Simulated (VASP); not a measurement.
TiB, 2 atoms in the cell. The structure is tetragonal, space group I-4m2 (No. 119). Conventional cell: a = 2.882 Å, b = 2.882 Å, c = 4.139 Å, α = 90.00°, β = 90.00°, γ = 90.00°. Ti (site symmetry -4m2) is surrounded by 4 B at 1.77 Å. B (site symmetry -4m2) has 4 Ti at 1.77 Å as nearest neighbours.  The cell isn't the ideal one: strain -0.030 along x and y, -0.015 along z, atoms carried along.

```yaml
Program: VASP 6.6.1
Task: single point
Functional: PBE
Potentials_or_basis: VASP PAW PBE potentials, release 64 (Ti_sv, B)
Cutoff: 520 eV
k_mesh: 20 × 20 × 20
Occupations: gaussian, width 0.15 eV
Spin: no spin polarisation
Dipole_correction: no
Further_INCAR_settings: ALGO = Fast; EDIFF = 1e-06; NBANDS = 14
```

Potentials or basis: VASP PAW PBE potentials, release 64 (Ti_sv, B).

Launch:

```console
$ cat potpaw_PBE.64/Ti_sv/POTCAR potpaw_PBE.64/B/POTCAR > POTCAR
$ mpirun -np 1 vasp_std > vasp.out
```

Hardware: 1 thread of AMD EPYC 9R45 (Zen 5) (shared host).

Problem. Estimate the wall time of this run.

Solution. Wall time 2.7 min on 1 thread of AMD EPYC 9R45 (Zen 5) (shared host), peak memory 0.24 GiB. Counts: scf iterations 19, k points 641.
